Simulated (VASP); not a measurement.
Input of a VASP 6.6.1 run:

File INCAR:

```
SYSTEM = LiHF2
ALGO = Normal
EDIFF = 1E-7
ENCUT = 520
GGA = PE
ISIF = 2
ISMEAR = -1
LASPH = .TRUE.
LCHARG = .FALSE.
LREAL = .FALSE.
LWAVE = .FALSE.
NBANDS = 17
NELM = 60
PREC = Accurate
SIGMA = 0.05
```

Contents of KPOINTS:

```
k-points
0
G
  11 11 11
  0 0 0
```

The input POSCAR:

```
LiHF2
1.0
    1.4669835874      0.8469633691      4.3666887241
   -1.4669835874      0.8469633691      4.3666887241
    0.0000000000     -1.6939267382      4.3666887241
F Li H
2 1 1
Direct
    0.5866981200      0.5866981200      0.5866981200
    0.4133018800      0.4133018800      0.4133018800
    0.0000000000      0.0000000000      0.0000000000
    0.5000000000      0.5000000000      0.5000000000
```

Potentials or basis: VASP PAW PBE potentials, release 64 (F, Li_sv, H).

The run is started by

```sh
$ cat potpaw_PBE.64/F/POTCAR potpaw_PBE.64/Li_sv/POTCAR potpaw_PBE.64/H/POTCAR > POTCAR
$ mpirun -np 1 vasp_std > vasp.out
```

(1) Estimate the largest force.

(2) Predict the band gap on the k mesh.

Results:

(1) 0.118 eV/Å.

(2) 8.44 eV, indirect (least direct gap 8.64 eV).

Caveat: an odd mesh through Γ misses points on the zone boundary, where band edges often lie.

Timing: the PBE single point behind this (4 atoms in its input) took 2 min on one MPI rank of Intel Xeon Platinum 8488C (Sapphire Rapids). The host was shared, so the time is rough.
